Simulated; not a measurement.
# K2Ag4S3: the band gap up the ladder of functionals

One table from this session's results is given with a row withheld; the runs are named, their logs left out.

Code: an electronic-structure code. PAW datasets, plane waves. Spin-unpolarised throughout; all numbers are computed.

## Starting point

The cell was relaxed beforehand with r2SCAN.

It is monoclinic, C2/m (No. 12); conventional cell a = 17.569 Å, b = 4.266 Å, c = 11.585 Å, β = 108.2°, 22.91 Å³ an atom. Near K stand 6 S at 3.32–3.33 Å and 7 Ag at 3.62–3.78 Å and 1 K at 3.79 Å; near K stand 6 S at 3.13–3.36 Å and 3 Ag at 3.52–3.59 Å; near Ag stand 3 S at 2.56–2.60 Å and 3 K at 3.64–3.73 Å; near Ag stand 3 S at 2.48–2.68 Å and 3 K at 3.52–3.62 Å; near Ag stand 3 S at 2.53–2.70 Å and 1 Ag at 2.90 Å and 1 K at 3.78 Å.

Structure file:

```
CELL_PARAMETERS angstrom
8.78444 -2.13311 -0.00162
8.78444 2.13311 -0.00162
-3.62482 0.00000 11.00282
ATOMIC_POSITIONS crystal
K 0.81341 0.81341 0.65865
K 0.18659 0.18659 0.34135
K 0.66783 0.66783 0.84037
K 0.33217 0.33217 0.15963
Ag 0.59199 0.59199 0.51125
Ag 0.40801 0.40801 0.48875
Ag 0.58890 0.58890 0.08488
Ag 0.97775 0.97775 0.36772
Ag 0.02225 0.02225 0.63228
Ag 0.98689 0.98689 0.12218
Ag 0.01311 0.01311 0.87782
Ag 0.41110 0.41110 0.91512
S 0.53325 0.53325 0.27538
S 0.14596 0.14596 0.04047
S 0.85404 0.85404 0.95953
S 0.16228 0.16228 0.61404
S 0.46675 0.46675 0.72462
S 0.83772 0.83772 0.38596
```

Set-up of the first run:

File input.yaml:

```yaml
crystal:
  lattice:
    - [8.7844369805, -2.1331089912, -0.0016202726]
    - [8.7844369805, 2.1331089912, -0.0016202726]
    - [-3.6248210665, 0.0, 11.0028205916]
  atoms:
    - { symbol: K, position: [0.8134092515, 0.8134092515, 0.6586475383] }
    - { symbol: K, position: [0.1865907485, 0.1865907485, 0.3413524617] }
    - { symbol: K, position: [0.6678348576, 0.6678348576, 0.8403717917] }
    - { symbol: K, position: [0.3321651424, 0.3321651424, 0.1596282083] }
    - { symbol: Ag, position: [0.5919888578, 0.5919888578, 0.5112473977] }
    - { symbol: Ag, position: [0.4080111422, 0.4080111422, 0.4887526023] }
    - { symbol: Ag, position: [0.5889001785, 0.5889001785, 0.0848835346] }
    - { symbol: Ag, position: [0.9777500397, 0.9777500397, 0.367716578] }
    - { symbol: Ag, position: [0.0222499603, 0.0222499603, 0.632283422] }
    - { symbol: Ag, position: [0.986892719, 0.986892719, 0.1221784438] }
    - { symbol: Ag, position: [0.013107281, 0.013107281, 0.8778215562] }
    - { symbol: Ag, position: [0.4110998215, 0.4110998215, 0.9151164654] }
    - { symbol: S, position: [0.5332453854, 0.5332453854, 0.2753807473] }
    - { symbol: S, position: [0.1459581968, 0.1459581968, 0.0404674872] }
    - { symbol: S, position: [0.8540418032, 0.8540418032, 0.9595325128] }
    - { symbol: S, position: [0.1622830178, 0.1622830178, 0.6140363383] }
    - { symbol: S, position: [0.4667546146, 0.4667546146, 0.7246192527] }
    - { symbol: S, position: [0.8377169822, 0.8377169822, 0.3859636617] }
kpoints:
  mp_grid: { grid: [6, 6, 2] }
  band_path:
    path:
      - [[0.0, 0.0, 0.0], [-0.266343308056, 0.266343308056, 4.731271826255e-18]]
      - [[-0.733656691944, -0.266343308056, -6.210287617863e-17], [-0.5, -0.5, -6.210287617863e-17], [0.0, 0.0, 0.0], [-0.5, -0.5, 0.5], [-0.7414165993677, -0.2585834006323, 0.5]]
      - [[-0.2585834006323, 0.2585834006323, 0.5], [-1.382901743521e-21, -5.269175731097e-21, 0.5], [0.0, 0.0, 0.0]]
      - [[-0.5, 2.052661883937e-17, 0.5], [0.0, 0.0, 0.0], [-0.5, 4.063194286497e-18, -3.105143808931e-17]]
    npoints: 10
hamiltonian:
  xc: pbe
scf:
  occupations: { method: fermi_dirac, width: 0.02 }
  n_extra_bands: 8
output:
  forces: true
  stress: true
  eigenvalues: true
```

Among the steps run: PBE band path; r2SCAN at the same geometry; Single point with HSE06; PBE+SOC at the same geometry.

One table of the session follows, with a row left open; its other results are not shown here.

```
  level  gap (eV)
    PBE      0.11
 r2SCAN      0.38
  HSE06         ?
PBE+SOC      0.10
```

Estimate the missing values for HSE06.

As computed: gap (eV): 0.89. In the column «gap (eV)» it is the highest.

Meshes: PBE 6×6×2, r2SCAN 6×6×2, HSE06 4×4×2, PBE+SOC 6×6×2

What this shows: The gap runs from 0.10 eV (PBE+SOC) to 0.89 eV (HSE06). Against HSE06, PBE is short by 0.78 eV, at 12 % of it, and r2SCAN 43 %.

Caveats from the session: Warnings in the runs' records: stress scf threshold loose, stress exchange threshold loose.

Timing: 4 timed runs behind this (inputs of 18 atoms) needed 17 s to 3.2 min of wall time each, on one NVIDIA H100 GPU, with 5 threads of AMD EPYC 7R13 (Zen 3). Of these: PBE band structure, 28 s; r2SCAN single point, 34 s; HSE06 single point, 3.2 min. This isn't a like-for-like benchmark. The hosts were shared with other jobs. The program was a development build.
